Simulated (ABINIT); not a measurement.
A run of ABINIT 10.8.3 (patched build):

File run.abi:

```
# Datasets
ndtset 3

# Pseudopotentials
pp_dirpath "./"
pseudos "Ni.LDA_PW-JTH.xml, Te.LDA_PW-JTH.xml"

# Structure
acell 3*1.0 Angstrom
rprim
     3.8610000000     0.0000000000     0.0000000000
    -1.9305000000     3.3437240840     0.0000000000
     0.0000000000     0.0000000000     5.2970000000
ntypat 2
znucl 28 52
natom 3
typat 1 2 2
xred
            0.0            0.0            0.0
            2/3            1/3            3/4
            1/3            2/3            1/4

# Plane-wave basis
ecut 41.0
pawecutdg 63.0

# k points
kptopt 2
ngkpt 4 4 2
nshiftk 1
shiftk 0.0 0.0 0.0

# Exchange and correlation
ixc 7

# Bands and occupations
nband 20
occopt 3
tsmear 0.05 eV

# Spin
nsppol 2
spinat
     0.0000000000     0.0000000000     1.0000000000
     0.0000000000     0.0000000000     0.0000000000
     0.0000000000     0.0000000000     0.0000000000
nsym 1

# DFT+U
usepawu 1
lpawu 2 -1
upawu 0.0 0.0 eV
jpawu 0.0 0.0 eV
dmatpuopt 2

# SCF cycle
nstep 120
tolvrs 1.0e-9

# Output
prteig 0
prtebands 0
prtden 0
prtwf 0

# Linear response
irdwfk 1
macro_uj 1
pawujat 1
pawujv1 -0.1 eV
pawujv2 0.05 eV
pawujv3 0.1 eV
```

gs.abi

```
# Pseudopotentials
pp_dirpath "./"
pseudos "Ni.LDA_PW-JTH.xml, Te.LDA_PW-JTH.xml"

# Structure
acell 3*1.0 Angstrom
rprim
     3.8610000000     0.0000000000     0.0000000000
    -1.9305000000     3.3437240840     0.0000000000
     0.0000000000     0.0000000000     5.2970000000
ntypat 2
znucl 28 52
natom 3
typat 1 2 2
xred
            0.0            0.0            0.0
            2/3            1/3            3/4
            1/3            2/3            1/4

# Plane-wave basis
ecut 41.0
pawecutdg 63.0

# k points
kptopt 2
ngkpt 4 4 2
nshiftk 1
shiftk 0.0 0.0 0.0

# Exchange and correlation
ixc 7

# Bands and occupations
nband 20
occopt 3
tsmear 0.05 eV

# Spin
nsppol 2
spinat
     0.0000000000     0.0000000000     1.0000000000
     0.0000000000     0.0000000000     0.0000000000
     0.0000000000     0.0000000000     0.0000000000
nsym 1

# DFT+U
usepawu 1
lpawu 2 -1
upawu 0.0 0.0 eV
jpawu 0.0 0.0 eV
dmatpuopt 2

# SCF cycle
nstep 120
tolvrs 1.0e-9

# Output
prteig 0
prtebands 0
prtden 0
```

Potentials or basis: JTH PAW LDA v2.0.

The run is started by

```sh
$ abinit gs.abi > log 2>&1
$ ln -s gso_WFK runi_DS1_WFK
$ ln -s gso_WFK runi_DS2_WFK
$ ln -s gso_WFK runi_DS3_WFK
$ abinit run.abi > log 2>&1
$ lruj runo_DS1_LRUJ.nc runo_DS2_LRUJ.nc runo_DS3_LRUJ.nc > lruj.log 2>&1
```

Hardware: 1 thread of Arm Neoverse V2, with other jobs on the host.

Question: How long does it take, and how much memory?

Answer: Wall time 8.7 min on 1 thread of Arm Neoverse V2, with other jobs on the host, peak memory 0.26 GiB. Counts: scf iterations 50, mpi ranks 1, k points 20, bands 20, plane waves 5792.
